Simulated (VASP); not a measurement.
The system is ZrSiS.

```xyz
6
Lattice="3.5440 0.0000 0.0000 0.0000 3.5440 0.0000 0.0000 0.0000 8.0550" Properties=species:S:1:pos:R:3 pbc="T T T"
Zr    0.0000    1.7720    2.1950
Zr    1.7720    0.0000    5.8600
Si    0.0000    0.0000    0.0000
Si    1.7720    1.7720    0.0000
S     0.0000    1.7720    5.0102
S     1.7720    0.0000    3.0448
```

| Property | Result |
| --- | --- |
| Program | VASP 6.6.1 |
| Task | relaxation of cell and atoms |
| Functional | PBE |
| Potentials or basis | VASP PAW PBE potentials, release 64 (Zr_sv, Si, S) |
| Cutoff | 300 eV |
| k mesh | 5 × 5 × 3 |
| Occupations | methfessel-paxton, width 0.1 eV |
| Spin | no spin polarisation |

At the start: pressure 1.6 GPa; volume 16.86 Å³/atom.

Where does the relaxation end?

Over 6 steps the energy falls by 2.9 meV/atom and the volume is 17.08 Å³/atom (+1.3 %); space group P4/nmm (No. 129, to 0.05 Å).

Step by step:
```csv
step,energy change (eV),largest force (eV/Å),pressure (GPa),volume (Å³)
1,0.0000,0.3632,1.64,101.17
2,-0.0088,0.0551,-1.60,103.71
3,-0.0137,0.1688,-0.43,102.75
4,-0.0168,0.0171,0.03,102.44
5,-0.0168,0.0226,0.11,102.38
6,-0.0177,0.0079,0.02,102.47
```

Final structure:
```yaml
crystal:
  lattice:
    - [3.55436, 0.00000, 0.00000]
    - [0.00000, 3.55436, 0.00000]
    - [0.00000, 0.00000, 8.11103]
  atoms:
    - { symbol: Zr, position: [0.00000, 0.50000, 0.26953] }
    - { symbol: Zr, position: [0.50000, 0.00000, 0.73047] }
    - { symbol: Si, position: [0.00000, 0.00000, 0.00000] }
    - { symbol: Si, position: [0.50000, 0.50000, 0.00000] }
    - { symbol: S, position: [0.00000, 0.50000, 0.62029] }
    - { symbol: S, position: [0.50000, 0.00000, 0.37971] }
```

Caveat: the cutoff is under 1.25 times the usual one of these potentials, so pressure, stress and relaxed cells hold a basis-set (Pulay) error.

The PBE cell relaxation behind this (6 atoms in its input) took 30 s (wall time) on 2 MPI ranks of Intel Xeon Platinum 8488C (Sapphire Rapids). Command: `mpirun -np 2 vasp_std > vasp.out`. The host was shared with other jobs.
